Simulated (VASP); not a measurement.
The system is Cs2InAgCl6.

```
Cs In Ag Cl
1.0
     0.00000    5.23450    5.23450
     5.23450    0.00000    5.23450
     5.23450    5.23450    0.00000
Cs In Ag Cl
2 1 1 6
Direct
  0.75000 0.75000 0.75000
  0.25000 0.25000 0.25000
  0.00000 0.00000 0.00000
  0.50000 0.50000 0.50000
  0.76021 0.76021 0.23979
  0.23979 0.23979 0.76021
  0.76021 0.23979 0.76021
  0.23979 0.76021 0.76021
  0.23979 0.76021 0.23979
  0.76021 0.23979 0.23979
```

Base run:

```yaml
Program: VASP 6.6.1
Functional: PBEsol
Potentials_or_basis: VASP PAW PBE potentials, release 64 (Cs_sv, In_d, Ag, Cl)
Cutoff: 520 eV
k_mesh: 4 × 4 × 4
Occupations: fermi-dirac, width 0.05 eV
Spin: no spin polarisation
```

Its results: band gap on the k mesh 1.04 eV, direct; pressure -0.3 GPa; largest force 0.326 eV/Å.

Problem. The run is repeated on the same cell with these changes: hubbard terms from none to Ag d U = 4 eV. What comes out?

Solution. Band gap on the k mesh 1.59 eV, direct; pressure -0.4 GPa; largest force 0.284 eV/Å.

The U term pushes filled and empty states of the shell apart.

Caveats: the PAW data sets were made with another functional, which shifts forces and pressure a little; spin-orbit coupling is left out, which moves the levels of the heavy elements.

Wall time of the runs with 10 atoms in the input: PBEsol+U single point, 3.4 min; PBEsol single point, 3.5 min. They ran on one MPI rank of Intel Xeon Platinum 8488C (Sapphire Rapids). Launch command: `mpirun -np 1 vasp_std > vasp.out`. Each time covers all that its run computed. The hosts were shared, so the times are rough.
